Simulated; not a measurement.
## Equilibrium volume of SrTl by functional

Space group Pm-3m (No. 221). a = 4.032 Å, b = 4.032 Å, c = 4.032 Å, α = 90.00°, β = 90.00°, γ = 90.00°
```json
{"atom": "Sr", "site": "1a", "symmetry": "m-3m", "x": "0.0000", "y": "0.0000", "z": "0.0000"}
{"atom": "Tl", "site": "1b", "symmetry": "m-3m", "x": "0.5000", "y": "0.5000", "z": "0.5000"}
```

The runs use the primitive cell with vectors (4.032, 0.000, 0.000), (0.000, 4.032, 0.000), (0.000, 0.000, 4.032) Å, to which the k mesh refers.

The cell is COD entry 1540774, as deposited and not checked against the literature; nothing was relaxed. It is an old determination, and later ones may differ.

Spin–orbit coupling is left out, though it moves levels of the heavy atoms by tenths of an eV or more.

All-electron LAPW, scalar-relativistic.

Sampling and basis: a Γ-centred 8×8×8 k mesh, Fermi–Dirac smearing of 0.05 eV, basis error target 0.5 meV/atom, no spin polarisation.

With PBE, a Birch–Murnaghan fit over five volumes gives V0 = 34.73 Å³/atom, B0 = 25.5 GPa and B0′ = 4.61. At the listed cell (32.77 Å³/atom) the functionals give these pressures:

| functional | P (GPa) |
| --- | --- |
| PBE | 1.69 |
| LDA | -1.85 |
| PBEsol | -0.30 |
| r²SCAN | 0.74 |

(1) Taking the stiffness at this cell, B = B0 + B0′P = 33.4 GPa, to hold for all functionals, estimate each one's zero-pressure volume for this shape.

(2) A second PBEsol run at V/V(cell) = 0.96 gives 0.99 GPa. Use both PBEsol points to improve its estimate.

(3) A second r²SCAN run at V/V(cell) = 0.96 gives 2.26 GPa. Use both r²SCAN points to improve its estimate.

## Answers

(1) Murnaghan's form from the cell, V0 = V (1 − B0′P/B)^(−1/B0′), gives LDA 31.20, PBEsol 32.49, r²SCAN 33.55 Å³/atom, against 34.73 for PBE; in length, LDA -3.5 %, PBEsol -2.2 %, r²SCAN -1.1 % from PBE. Each functional's own stiffness differs, by 20 to 30 % at times, and the shifts of volume are uncertain by as much.

(2) The mean modulus over that step is −ΔP/Δln V = 32 GPa. A Murnaghan curve with the same B0′ through both points has B0 = 30 GPa and V0 = 32.44 Å³/atom, which replaces the first estimate of 32.49.

(3) The mean modulus over that step is −ΔP/Δln V = 37 GPa. A Murnaghan curve with the same B0′ through both points has B0 = 30 GPa and V0 = 33.54 Å³/atom, which confirms the first estimate of 33.55.

Time and hardware: 10 timed runs behind this (inputs of 2 atoms) took 15 to 41 s of wall time each (median 18 s), on one thread of Arm Neoverse V1 or Intel Xeon Platinum 8175M (Skylake/Cascade Lake). Launch command: `dft run input.yaml --threads 1 --pin off --max-ram 2048MiB --backend cpu --events-out ev --progress --plain --runs-dir out`. The hosts were shared, and the program was a development build.
